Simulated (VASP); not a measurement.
SrB6 under changes of volume

One of the cells (10.512 Å³/atom); the others are scaled copies at fixed shape and fractional positions:

```
CELL_PARAMETERS angstrom
4.19040 0.00000 0.00000
0.00000 4.19040 0.00000
0.00000 0.00000 4.19040
ATOMIC_POSITIONS crystal
Sr 0.00000 0.00000 0.00000
B 0.50000 0.79675 0.50000
B 0.50000 0.20325 0.50000
B 0.79675 0.50000 0.50000
B 0.20325 0.50000 0.50000
B 0.50000 0.50000 0.79675
B 0.50000 0.50000 0.20325
```

| Property | Result |
| --- | --- |
| Program | VASP 6.6.1 |
| Functional | r2SCAN |
| Potentials or basis | VASP PAW PBE potentials, release 64 (Sr_sv, B) |
| Cutoff | 520 eV |
| k mesh | 6 × 6 × 6 |
| Occupations | gaussian, width 0.02 eV |
| Spin | no spin polarisation |

```csv
volume (Å³/atom),energy over the lowest point (meV/atom),pressure (GPa),gap on the mesh (eV),largest force (eV/Å)
10.091,?,?,?,?
10.301,2.28,3.3,0.04,0.133
10.512,0.00,0.0,0.01,0.001
10.722,1.86,-3.0,0.02,0.134
10.932,7.52,-5.8,0.05,0.248
```

Task: What does the run at 10.091 Å³/atom give?

Result: Energy over the lowest point 9.16 meV/atom; pressure 7.0 GPa; gap on the mesh 0.08 eV; largest force 0.255 eV/Å.

Worked out: A Birch-Murnaghan fit of order 2 (a polynomial in V^(-2/3)) to the other rows has its minimum at 10.52 Å³/atom with B0 = V·E''(V) = 158 GPa at fixed shape and positions, which overstates the stiffness. It gives 9.17 meV/atom at 10.091 Å³/atom, against the run's 9.16, and -dE/dV = 7.1 GPa, against 7.0.

Energies are extrapolated to zero smearing.

Caveats: the PAW data sets were made with another functional, which shifts forces and pressure a little.

A mesh can miss the band edges. Spin-orbit coupling on Sr is left out.

Cost: 5 timed runs behind this (r2SCAN equation of state; inputs of 7 atoms) took 30 to 34 s of wall time each (median 32 s), on 4 MPI ranks of Intel Xeon Platinum 8559C (Emerald Rapids). Launch command: `mpirun -np 4 vasp_std > vasp.out`. The hosts were shared with other jobs.
